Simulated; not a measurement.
**One relaxed cell of SeBr at several levels**

A database entry relaxed whole under r2SCAN at zero pressure (P2_1/c, No. 14):

```
Se Br
1.0
     7.47902    0.00000    0.10204
     0.00000   14.59996    0.00000
    -0.55832    0.00000    5.05944
Se Br
8 8
Direct
  0.20674 0.04620 0.82162
  0.79326 0.54620 0.67838
  0.79326 0.95380 0.17838
  0.20674 0.45380 0.32162
  0.39042 0.13663 0.07514
  0.60958 0.63663 0.42486
  0.60958 0.86337 0.92486
  0.39042 0.36337 0.57514
  0.66147 0.14471 0.85702
  0.33853 0.64471 0.64298
  0.33853 0.85529 0.14298
  0.66147 0.35529 0.35702
  0.04776 0.14559 0.49898
  0.95224 0.64559 0.00102
  0.95224 0.85441 0.50102
  0.04776 0.35441 0.99898
```

Its volume is 34.58 Å³ an atom, +6.9 % against the entry's 32.36, a cell as deposited in COD (1983).

Single points on this cell with plane-wave PAW DFT (r2SCAN 500 eV, hybrids 420 eV; fermi-dirac occupations of width 0.020 eV; no moments): r2SCAN on a 4×2×6 Γ-centred mesh; HSE06 on a 2×2×4 Γ-centred mesh; PBE0 on a 2×2×4 Γ-centred mesh.

Q: What does each level give for gap and charges?

A: The runs give:

| level | gap (eV), or kind | pressure (GPa) | Bader charge of Se (e) | Bader charge of Br (e) |
| --- | --- | --- | --- | --- |
| r2SCAN | 1.99 | 0.0 | +0.24 | -0.24 |
| HSE06 | 2.74 | -0.1 | +0.26 | -0.26 |
| PBE0 | 3.47 | -0.2 | +0.26 | -0.26 |

Under r2SCAN the gap is 1.99 eV, over mesh and band path. HSE06 moves it by +0.76 eV and PBE0 by +1.48 eV; PBE0 keeps its exact exchange at long range, which widens the gap over HSE06's by 0.73 eV on their common mesh.

Caveats: the relaxation kept the start's symmetry; HSE06 is read on its mesh and at the zone's corners, PBE0 on its mesh alone; hybrid pressures are good to a few tenths of a GPa; no spin-orbit coupling, which narrows gaps of heavier elements; no dispersion correction, so weakly bound layers or chains stand too far apart and gaps read wide; pressure is positive in compression.

Cost: 4 timed runs behind this (inputs of 16 atoms) took 65 s to 5.3 min of wall time each, on 6 threads of AMD EPYC 9R45 (Zen 5). Launch command: `dft run input.yaml --threads 6 --pin off --max-ram 14336MiB --backend cpu --events-out ev --progress --plain --runs-dir out`. The hosts were shared, so the times are rough. The program was a development build.
